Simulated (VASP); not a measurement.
## BP: equation of state with PBE

The system is BP.

```
CELL_PARAMETERS angstrom
0.13408 2.00750 1.90856
2.76054 -0.44285 2.48549
2.21231 2.03621 0.10538
ATOMIC_POSITIONS crystal
B 0.99566 0.00216 0.99779
P 0.75434 0.74784 0.75221
```

| Property | Result |
| --- | --- |
| Program | VASP 6.6.1 |
| Task | equation of state |
| Functional | PBE |
| Potentials or basis | VASP PAW PBE potentials, release 64 (B, P) |
| Cutoff | 520 eV |
| k mesh | 12 × 8 × 11 |
| Occupations | fermi-dirac, width 0.05 eV |
| Spin | no spin polarisation |

The equilibrium volume is outside the volumes run.

Energy against volume, from the lowest point:
```
volume (Å³/atom)  energy (meV/atom)
          10.513             237.12
          10.736             181.08
          10.960             132.42
          11.184              90.54
          11.408              54.86
          11.631              24.84
          11.855               0.00
```

All runs of the series together: 4.7 min on 1 thread of Intel(R) Xeon(R) 6975P-C (Granite Rapids), on a shared host.
